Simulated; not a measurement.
# Ge: the effect of functional

Crystal: Ge.

```
CELL_PARAMETERS angstrom
1.40640 -2.61774 0.00000
1.40640 2.61774 0.00000
0.00000 0.00000 2.71610
ATOMIC_POSITIONS crystal
Ge 0.50000 0.50000 0.00000
```

This isn't the form of Ge at room conditions, which is diamond.

The cell isn't the ideal one: volume scaled by 1.02.

Alike in all runs:

- Program: an electronic-structure code
- Task: single point
- Potentials or basis: all-electron LAPW, scalar-relativistic
- Cutoff: 243 eV (chosen from the basis error)
- Basis error allowed: 0.001 eV/atom
- k mesh: 11 × 11 × 10
- Occupations: fermi-dirac, width 0.05 eV
- Spin: no spin polarisation

```csv
functional,pressure (GPa)
LDA,-6.6
PBEsol,?
r2SCAN,-4.2
```

What does the run with functional PBEsol give?

Pressure -5.1 GPa.

Run times: 3 timed runs behind this took 12 to 22 s of wall time each, on one thread of Arm Neoverse N1 or Arm Neoverse V2. The hosts were shared, so the times are rough. The program was a development build.
